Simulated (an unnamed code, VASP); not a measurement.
# Two plane-wave programs on BAs

File INCAR:

```
SYSTEM = BAs
PREC = Accurate
ENCUT = 520
EDIFF = 1E-7
ISMEAR = 0
SIGMA = 0.05
LREAL = .FALSE.
LASPH = .TRUE.
NELM = 100
ALGO = Fast
ISIF = 2
LWAVE = .FALSE.
LCHARG = .FALSE.
GGA = CA
NBANDS = 16
```

The input KPOINTS:

```
regular mesh
0
G
  9 9 6
  0 0 0
```

The input POSCAR:

```
BAs
1.0
    3.3909340058      0.0000000000      0.0000000000
   -1.6954670029      2.9366349916      0.0000000000
    0.0000000000      0.0000000000      5.6095460000
B As
2 2
Direct
    0.3333333333      0.6666666667      0.3746760000
    0.6666666667      0.3333333333      0.8746760000
    0.3333333333      0.6666666667      0.0003230000
    0.6666666667      0.3333333333      0.5003230000
```

Input for the unnamed code:

```yaml
crystal:
  lattice:
    - [3.3909340058, 0.0, 0.0]
    - [-1.6954670029, 2.9366349916, 0.0]
    - [0.0, 0.0, 5.609546]
  atoms:
    - { symbol: B, position: [0.3333333333, 0.6666666667, 0.374676] }
    - { symbol: B, position: [0.6666666667, 0.3333333333, 0.874676] }
    - { symbol: As, position: [0.3333333333, 0.6666666667, 0.000323] }
    - { symbol: As, position: [0.6666666667, 0.3333333333, 0.500323] }
basis:
  ecutwfc: 420
kpoints:
  mp_grid: { grid: [9, 9, 6] }
hamiltonian:
  xc: lda
scf:
  occupations: { method: gaussian, width: 0.05 }
output:
  forces: true
  stress: true
  eigenvalues: true
```

Measurements of this composition are mostly on another form, of space group No. 216.

Alike in both runs: task single point; functional LDA; k mesh 9 × 9 × 6; occupations gaussian, width 0.05 eV; no spin polarisation.

```csv
,VASP,unnamed code
version,VASP 6.6.1,unnamed code
potentials or method,"VASP PAW LDA potentials, release 64 (B, As)","scalar-relativistic, plane waves, PAW"
plane-wave cutoff (eV),520,420
valence electrons in the cell,16,36
```

```csv
,VASP,unnamed code,unnamed code less VASP
gap on the k mesh at the Fermi level (eV),1.13,1.13,+0.007
least direct gap on the mesh (eV),2.04,2.03,-0.015
pressure (GPa),-6.4,-7.1,-0.74
largest component of the traceless stress (GPa),0.15,0.16,+0.007
rms of the force components (eV/Å),0.005,0.007,+0.0020
```

Atom by atom the forces differ by 0.002 eV/Å (rms over components). The two sets of potentials don't hold the same shells in valence.

Caveats: an odd mesh through Γ misses points on the zone boundary, where band edges often lie. A hybrid or GW would open this gap; LDA tends to underestimate it.

Cost of the runs:

|  | unnamed code | VASP |
| --- | --- | --- |
| wall time | 5.7 s | not given |
| run on | 1 thread | 1 core |
| processor | not recorded | AMD EPYC 9R45 (Zen 5) |
| launch command | `dft run input.yaml --threads 1 --pin off --max-ram 1228MiB --backend cpu --events-out ev --progress --plain --runs-dir out` | `mpirun -np 1 vasp_std > vasp.out` |

Each time is that of a single run on a shared host, so it is rough. A run may also have computed things that aren't shown. The unnamed code was a development build.
